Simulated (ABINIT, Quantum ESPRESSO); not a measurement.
Given: the input of a run of Quantum ESPRESSO 7.5 on SiB6. Atoms were shifted at random by some hundredths of an Å from the given cell, which wasn't relaxed again for these runs. 

File pw.in:

```
&CONTROL
  calculation = 'scf'
  prefix = 'pwscf'
  outdir = './tmp'
  pseudo_dir = './pseudo'
  tprnfor = .true.
  tstress = .true.
  disk_io = 'nowf'
/
&SYSTEM
  ibrav = 0
  nat = 7
  ntyp = 2
  ecutwfc = 55
  ecutrho = 440
  nbnd = 18
  occupations = 'smearing'
  smearing = 'fd'
  degauss = 0.00367493
/
&ELECTRONS
  conv_thr = 1.4d-09
  electron_maxstep = 120
  mixing_beta = 0.5
/
ATOMIC_SPECIES
Si    28.0850 Si.pbe-n-rrkjus_psl.1.0.0.UPF
B     10.8100 b_pbe_v1.4.uspp.F.UPF
CELL_PARAMETERS angstrom
   4.1300000000    0.0000000000    0.0000000000
   0.0000000000    4.1300000000    0.0000000000
   0.0000000000    0.0000000000    4.1300000000
ATOMIC_POSITIONS crystal
Si    -0.0073260000   -0.0022160000   -0.0043930000
B      0.4932790000    0.4930140000    0.7864920000
B      0.5019700000    0.5036930000    0.2047040000
B      0.5047040000    0.7771860000    0.4929680000
B      0.7874720000    0.5034300000    0.4918510000
B      0.4973150000    0.2099450000    0.4980380000
B      0.2073540000    0.5041830000    0.5002800000
K_POINTS automatic
7 7 7 0 0 0
```

Potentials or basis: SSSP 1.3 efficiency PBE.

Run with:

```sh
$ OMP_NUM_THREADS=1 pw.x -in pw.in > pw.out
```

Translate it to ABINIT 10.8.3 (patched build). Potentials or basis there: JTH PAW PBE v2.0, cutoff 408 eV.

As run (cutoffs and basis follow the program's own potentials, and thresholds, step limits or extra output files can differ):

The input run.abi:

```
# Pseudopotentials
pp_dirpath "./"
pseudos "Si.GGA_PBE-JTH.xml, B.GGA_PBE-JTH.xml"

# Structure
acell 7.8045688947 7.8045688947 7.8045688947
rprim
     1.0000000000     0.0000000000     0.0000000000
     0.0000000000     1.0000000000     0.0000000000
     0.0000000000     0.0000000000     1.0000000000
ntypat 2
znucl 14 5
natom 7
typat 1 2 2 2 2 2 2
xcart
    -0.0571762717    -0.0172949247    -0.0342854712
     3.8498299398     3.8477617291     6.1382309991
     3.9176594481     3.9311067203     1.5976264710
     3.9389971394     6.0656016810     3.8474027189
     6.1458794767     3.9290541187     3.8386850154
     3.8813291799     1.6385302166     3.8869718832
     1.6183085786     3.9349309590     3.9044697266
chkprim 0
chksymtnons 0
tolsym 1.0e-6

# Plane-wave basis
ecut 15.0
pawecutdg 30.0
pawovlp 30

# k points
kptopt 1
ngkpt 7 7 7
nshiftk 1
shiftk 0.0 0.0 0.0

# Exchange and correlation
ixc 11

# Bands and occupations
nband 16
occopt 3
tsmear 0.05 eV

# SCF cycle
nstep 100
tolvrs 1.0e-9

# Output
iomode 3
prtwf 0
prtden 0
prteig 0
prtebands 0
```

Potentials or basis: JTH PAW PBE v2.0.

Run with:

```console
$ abinit run.abi > log 2>&1
```

Both were run:

|  | Quantum ESPRESSO | ABINIT |
| --- | --- | --- |
| Pressure | 4.9 GPa | 5.6 GPa |
| Largest force | 4.825 eV/Å | 4.954 eV/Å |
| Energy over the undisturbed cell | 31.8 meV/atom | 32.6 meV/atom |

Pressure is positive in compression.

Wall time with 7 atoms in the input: PBE single point in Quantum ESPRESSO, 2.8 min, on one thread of Arm Neoverse V1. Time covers all that its run computed. The hosts were shared with other jobs.
